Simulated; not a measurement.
**Hf2Au: further runs on the relaxed cell**

The task, for Hf2Au: see whether it has a gap, which orbitals make up the states near it and how charge is shared and compare with the cell as listed.

Computed with an electronic-structure code (DFT PBE, scalar-relativistic, plane waves, PAW, unless a step's input says otherwise).

1 further run of the same task is left out (set aside as unsound or not needed).

## (1) The system as given

The structure is tetragonal, space group I4/mmm (No. 139). Conventional cell: a = 3.252 Å, b = 3.252 Å, c = 11.719 Å, α = 90.00°, β = 90.00°, γ = 90.00°. Hf (site symmetry 4mm) has 4 Au at 2.98 Å and 8 Hf at 3.08 to 3.25 Å as nearest neighbours. Au (site symmetry 4/mmm) has 8 Hf at 2.98 Å and 4 Au at 3.25 Å as nearest neighbours.

As a file:

```
CELL_PARAMETERS angstrom
-1.62597 1.62597 5.85942
1.62597 -1.62597 5.85942
1.62597 1.62597 -5.85942
ATOMIC_POSITIONS crystal
Hf 0.33762 0.33762 0.00000
Hf 0.66238 0.66238 0.00000
Au 0.00000 0.00000 0.00000
```

This cell was relaxed beforehand with the same method: volume 20.65 Å³/atom, gap on the mesh none (metal).

## (2) Static run: bands, density of states and charges

Input file input.yaml:

```yaml
crystal:
  lattice:
    - [-1.625973862, 1.625973862, 5.8594220402]
    - [1.625973862, -1.625973862, 5.8594220402]
    - [1.625973862, 1.625973862, -5.8594220402]
  atoms:
    - { symbol: Hf, position: [0.3376177274, 0.3376177274, 0.0] }
    - { symbol: Hf, position: [0.6623822726, 0.6623822726, 0.0] }
    - { symbol: Au, position: [0.0, 0.0, 0.0] }
basis:
  ecutwfc: 420
kpoints:
  mp_grid: { grid: [18, 18, 18] }
  band_path:
    path:
      - [[0.0, 0.0, 0.0], [0.0, 0.0, 0.5], [0.25, 0.25, 0.25], [0.0, 0.5, 0.0], [0.0, 0.0, 0.0], [0.5, 0.5, -0.5], [0.26925119, 0.73074881, -0.26925119]]
      - [[-0.26925119, 0.26925119, 0.26925119], [0.0, 0.0, 0.0]]
      - [[0.0, 0.0, 0.5], [-0.03850238, 0.03850238, 0.5]]
      - [[0.5, 0.5, -0.03850238], [0.5, 0.5, -0.5]]
    npoints: 14
hamiltonian:
  xc: pbe
scf:
  occupations: { method: gaussian, width: 0.1 }
  n_extra_bands: 7
output:
  forces: true
  stress: true
  eigenvalues: true
  populations: true
  dos: { projected: true, de: 0.02, nscf_kmesh: { grid: [27, 27, 27] } }
  bader: true
```

Launch:

```bash
$ dft run input.yaml --threads 1 --pin off --max-ram 2560MiB --backend cpu --events-out ev --progress --plain --runs-dir out
```

What it wrote:

```text
Warning: RAYON_NUM_THREADS=1 ignored (pool sized by the plan → 1); use --threads N
basis.fft_grid_basis auto: the FFT boxes are laid along the combinations [[1, 0, 1], [0, 1, 1], [0, 0, 1]] of the cell's own vectors, 3.252, 3.252 and 6.294 Å long. The dense box has 24×24×45 points. Along the cell's own vectors, as sized, it would have 45×45×45, 3.52 times as many. Of the 16 symmetry operations that the crystal satisfies within crystal.symmetry.tolerance (time reversal apart; of a slab, those that keep its plane) the dense box along the cell's own vectors carries 16, and the one as laid loses 12 of those. basis.fft_grid_basis: typed keeps the cell's own vectors: state it where this run's energies or levels are differenced outside the engine with another run's, or held beside a run that keeps those vectors.
scf.n_extra_bands = 7 over 36 filled bands (N_el = 71.0): the run solves 43 bands
Engine: dft, x86_64-unknown-linux-gnu
Pseudopotentials: kind: paw
Pseudopotential: Hf, paw, valence charge 26, recommended cutoff 420 eV (normal), Hf.paw
Pseudopotential: Au, paw, valence charge 19, recommended cutoff 420 eV (normal), Au.paw
Functional definition: PBE
  parameter kappa = 0.804
  parameter beta = 0.06672455060314922
  exchange = pbe_x(kappa = kappa, mu = beta*pi^2/3)
  correlation = pbe_c(beta = beta)
Crystal: 3 atoms, lattice volume = 61.964 Å³
Basis set: ecut = 420 eV, 1215 PW (Γ), FFT grids on a1+a3, a2+a3, a3, exchange–correlation on 48×48×90 points (8 copies of the dense FFT grid, shifted against one another)
Bands: 43, of which v1, the nominal top of the filled ones, is band 36 counted from 1 (35 counted from 0)
Symmetry: 16 space group operations
Space group: I4/mmm (ITA 139), of the structure as read, at distance tolerance 4.0e-5 Å
k-points: 480 of 5832
Non-local potential: Hf, projectors of the file, l = 0: 3, l = 1: 2, l = 2: 2, l = 3: 3
Non-local potential: Au, projectors of the file, l = 0: 3, l = 1: 2, l = 2: 2, l = 3: 1
PAW form: soft (Blöchl's): semilocal exchange-correlation on the pseudo side does not see the compensation charge
PAW one-centre angular grid: Hf, 590 points (default); XC on 64 Gauss nodes
PAW one-centre angular grid: Au, 590 points (default); XC on 64 Gauss nodes
Initial density: superposition of atomic densities (neutral atoms: chi_scale 0, normalization atom), corrected by the library's trained network
Initial wavefunctions: pseudopotential atomic-orbital guess
Functional: x = pbe(κ = 0.804, μ = 0.2195149727645171), c = pbe(β = 0.06672455060314922)
SCF iter   1: F=—  HF=-44593.367754 eV  |F-HF|=—  |Δ(HF+E_count)|=         —  Δρ=3.92e-3  dr2=7.62e-3  ethr=1.77e-3  ⟨swp⟩=5.3  Hψ=63934  notcnv=0  defer=1
preconditioner: auto → Kerker (q_TF=auto, 2.791 Å⁻¹)  [metal: Δε(μ)=0.010 eV  Ē_g=16.102 eV  σ=0.100 eV  W_gap=0.06  n_scr=24 (ndim 8)  ℏωp=36.2 eV  f_vac=0.000  D(μ)=1.01/eV (n_scr^D=2)]
SCF iter   2: F=—  HF=-44593.369143 eV  |F-HF|=—  |Δ(HF+E_count)|=   1.39e-3  Δρ=2.13e-3  dr2=1.91e-3  ethr=1.07e-5  ⟨swp⟩=2.0  Hψ=29606  notcnv=0  defer=2
SCF iter   3: F=—  HF=-44593.369886 eV  |F-HF|=—  |Δ(HF+E_count)|=   7.43e-4  Δρ=6.76e-4  dr2=3.11e-4  ethr=2.69e-6  ⟨swp⟩=2.4  Hψ=33064  notcnv=0  defer=2
SCF iter   4: F=—  HF=-44593.369927 eV  |F-HF|=—  |Δ(HF+E_count)|=   4.10e-5  Δρ=2.58e-4  dr2=5.31e-5  ethr=4.39e-7  ⟨swp⟩=2.0  Hψ=35991  notcnv=0  defer=2
SCF iter   5: F=—  HF=-44593.369885 eV  |F-HF|=—  |Δ(HF+E_count)|=   4.18e-5  Δρ=1.29e-4  dr2=1.23e-5  ethr=7.48e-8  ⟨swp⟩=2.0  Hψ=33679  notcnv=0  defer=2
SCF iter   6: F=—  HF=-44593.369883 eV  |F-HF|=—  |Δ(HF+E_count)|=   1.68e-6  Δρ=2.96e-5  dr2=1.08e-6  ethr=1.73e-8  ⟨swp⟩=2.0  Hψ=24648  notcnv=0  defer=2
SCF iter   7: F=-44593.369883 eV  HF=-44593.369883 eV  |F-HF|=3.23e-8  |Δ(HF+E_count)|=   5.39e-8  Δρ=7.81e-6  dr2=4.87e-8  ethr=1.41e-10  ⟨swp⟩=7.5  Hψ=103988  notcnv=0
SCF 1 converged in 7 iterations: F = -44593.369883 eV  dr2 = 4.87e-8
NSCF: frozen V_eff on 130 k-points
NSCF: frozen V_eff on 1470 k-points
SCF converged after 7 iterations
Free energy (F): -44593.369883 eV
Harris-Foulkes:  -44593.369883 eV  (|F-HF|=3.23e-8)
Internal energy: -44593.364755 eV  (E = F + TS)
E sigma→0 (E₀):  -44593.367319 eV
Entropy (-TS):   -0.005128 eV (-1.709 meV/atom)
Fermi energy:    20.144910 eV
--- Per-component energies (eV) ---
  E_band       = -151.632671
  E_kinetic    = 1449.488180
  E_local      = -11890.421743  (includes V_loc(G=0)·N_el)
  E_nonlocal   = -2418.096152
  E_hartree    = 5514.667103
  E_xc         = -828.766407
  E_vxc        = -808.382786  (∫ρ·V_xc dr)
  E_paw        = -23559.815119  (= ΣΔE_a)
  E_vpaw       = 2486.462655  (= ΣTr[D̂ρ^β])
  E_aug_tail   = 0.001368  (compensation charges beyond the density's cutoff)
  E_ewald      = -12860.421986
  E_smearing   = -0.005128  (= −TS)
  E_closure    = -0.000000  (closes the sum)
  Σ components = -44593.369883   (vs F -44593.369883, Δ=0.00e0)
--- Forces (eV/Å), atoms counted from 1 ---
  atom   1  Hf     0.00000000     0.00000000     0.00058623
  atom   2  Hf     0.00000000     0.00000000    -0.00058623
  atom   3  Au    -0.00000000     0.00000000     0.00000000
  max |Σ_I F_I| component: 2.43e-17 eV/Å
--- Stress (GPa, compression-positive) ---
       -0.047742       0.000000       0.000000
        0.000000      -0.047742       0.000000
        0.000000       0.000000       0.037185
  P = ⅓ Tr σ = -0.0194 GPa (-0.194 kbar)
--- Band table (eV; the first three rows and the last of 480) ---
  k-point 0: bands = ["-86.0890", "-41.9127", "-41.8562", "-37.4929", "-37.4929", "-37.4703", "-10.7946", "-10.4795", "-10.4795", "-10.3516", "-10.2697", "-10.2697", "8.1316", "8.1406", "8.1406", "8.1412", "8.1486", "8.1526", "8.1579", "8.1579", "8.1729", "8.1745", "8.1745", "8.1889", "8.1889", "8.1934", "11.7341", "14.2783", "14.4039", "15.5988", "15.5988", "16.0555", "16.4248", "18.4077", "18.7134", "21.1389", "22.3216", "22.3216", "22.4678", "23.2853", "23.3747", "23.3747", "24.0329"]
  k-point 1: bands = ["-86.0889", "-41.9110", "-41.8561", "-37.4936", "-37.4936", "-37.4703", "-10.7908", "-10.4981", "-10.4903", "-10.3382", "-10.2836", "-10.2770", "8.1327", "8.1389", "8.1410", "8.1417", "8.1507", "8.1523", "8.1575", "8.1577", "8.1737", "8.1740", "8.1744", "8.1878", "8.1878", "8.1928", "11.8585", "14.3223", "14.4621", "15.5146", "15.5576", "16.0065", "16.6123", "18.4949", "18.6500", "21.1522", "21.7763", "22.2726", "22.7228", "23.0682", "23.3901", "23.4974", "24.5165"]
  k-point 2: bands = ["-86.0888", "-41.9062", "-41.8560", "-37.4957", "-37.4956", "-37.4700", "-10.7807", "-10.5360", "-10.5213", "-10.3221", "-10.3153", "-10.2979", "8.1360", "8.1371", "8.1421", "8.1422", "8.1515", "8.1547", "8.1561", "8.1573", "8.1733", "8.1742", "8.1757", "8.1846", "8.1849", "8.1909", "12.2214", "14.4538", "14.6253", "15.3522", "15.4487", "15.8609", "17.0674", "18.4939", "18.7268", "21.1774", "21.3308", "22.1661", "22.2732", "23.1281", "23.4426", "23.5368", "25.4007"]
  k-point 479: bands = ["-86.0890", "-41.9124", "-41.8565", "-37.4929", "-37.4929", "-37.4703", "-10.7549", "-10.4801", "-10.4801", "-10.3951", "-10.2691", "-10.2691", "8.1274", "8.1412", "8.1412", "8.1436", "8.1475", "8.1554", "8.1592", "8.1592", "8.1721", "8.1721", "8.1778", "8.1895", "8.1895", "8.1908", "12.6372", "14.0900", "14.2265", "14.5139", "15.5990", "15.5990", "16.0608", "18.8485", "19.5680", "20.5940", "21.5374", "21.5374", "23.5043", "23.8548", "24.3948", "25.4213", "25.4213"]
--- Löwdin populations: 3 sites ---
  site symbol       q [e]
     0     Hf     25.9838
     1     Hf     25.9838
     2     Au     18.6155
  spilling = 0.005873 (of n_electrons = 71.000000)
--- Bader charges: 3 sites ---
  site symbol  charge [e]  shift [e] shared [e]
     0     Hf      0.7644     0.0000     0.7039
     1     Hf      0.7644     0.0000     0.7039
     2     Au     -1.4069     0.0000    -1.4078
  maxima off the nuclei: 2, with 0.1220 electrons
  on the straight line to a nucleus their density falls by 1.2e-3 of itself; PAW files or a low cutoff
  can make one that falls by little (a run on other files and one at a higher cutoff tell): if they did, read the shared
  charge, to which what the maxima have on the atom's side is counted
  estimated error of the sums over rays = 5.3e-4 e
```

Run time: 3.1 min. Hardware: 1 thread of an x86-64 CPU, shared host; peak memory 2.3 GiB.

Per atom:

```
atom  Löwdin electrons
 Hf1             25.98
 Hf2             25.98
 Au3             18.62
```

The Löwdin counts miss 0.42 of the 71 electrons, which the atomic orbitals do not span, so they are no charges.

From bands.tsv, the levels nearest the Fermi level at the path's corners, in eV from the Fermi level:

| point | band 32 | band 33 | band 34 | band 35 | band 36 | band 37 | band 38 | band 39 |
| --- | --- | --- | --- | --- | --- | --- | --- | --- |
| Γ | -4.09 | -3.72 | -1.74 | -1.43 | 0.99 | 2.18 | 2.18 | 2.32 |
| X | -2.54 | -1.98 | -1.93 | -0.92 | -0.67 | 1.09 | 2.12 | 4.36 |
| P | -2.47 | -1.95 | -1.67 | -1.67 | 0.37 | 0.37 | 2.42 | 3.22 |
| N | -3.88 | -2.52 | -1.66 | -0.83 | 0.01 | 0.77 | 1.08 | 1.24 |
| Γ | -4.09 | -3.72 | -1.74 | -1.43 | 0.99 | 2.18 | 2.18 | 2.32 |
| M | -4.55 | -4.08 | -1.30 | -0.58 | 0.45 | 1.39 | 1.39 | 3.36 |
| S | -3.85 | -2.21 | -2.01 | -0.57 | -0.31 | 0.60 | 1.35 | 1.37 |
| S0 | -3.85 | -2.21 | -2.01 | -0.57 | -0.31 | 0.60 | 1.35 | 1.37 |
| Γ | -4.09 | -3.72 | -1.74 | -1.43 | 0.99 | 2.18 | 2.18 | 2.32 |
| X | -2.54 | -1.98 | -1.93 | -0.92 | -0.67 | 1.09 | 2.12 | 4.36 |
| R | -2.52 | -2.03 | -1.89 | -1.07 | -0.73 | 1.07 | 2.34 | 4.31 |
| G | -2.52 | -2.03 | -1.89 | -1.07 | -0.73 | 1.07 | 2.34 | 4.31 |
| M | -4.55 | -4.08 | -1.30 | -0.58 | 0.45 | 1.39 | 1.39 | 3.36 |

States per cell in windows of 1 eV, from dos.tsv and pdos.tsv (zero at the Fermi level):

```
from  to  total  Hf 6s  Hf 5d  Au 6s  Au 5d
  -8  -7   0.33   0.14   0.01   0.15   0.01
  -7  -6   0.84   0.17   0.12   0.27   0.27
  -6  -5   5.79   0.39   0.64   0.21   4.49
  -5  -4   4.19   0.11   0.32   0.09   3.64
  -4  -3   1.06   0.27   0.27   0.07   0.42
  -3  -2   1.65   0.29   0.83   0.12   0.35
  -2  -1   2.55   0.20   1.94   0.11   0.20
  -1   0   2.55   0.10   1.99   0.04   0.13
   0   1   2.47   0.13   1.90   0.04   0.11
   1   2   3.45   0.06   3.12   0.02   0.10
   2   3   2.22   0.09   1.84   0.06   0.10
```

The solved bands begin to run out at 3.8 eV, so nothing above is shown.

A further 52 or so states lie below the table's range.

(Part 1 of 2 ends here.)
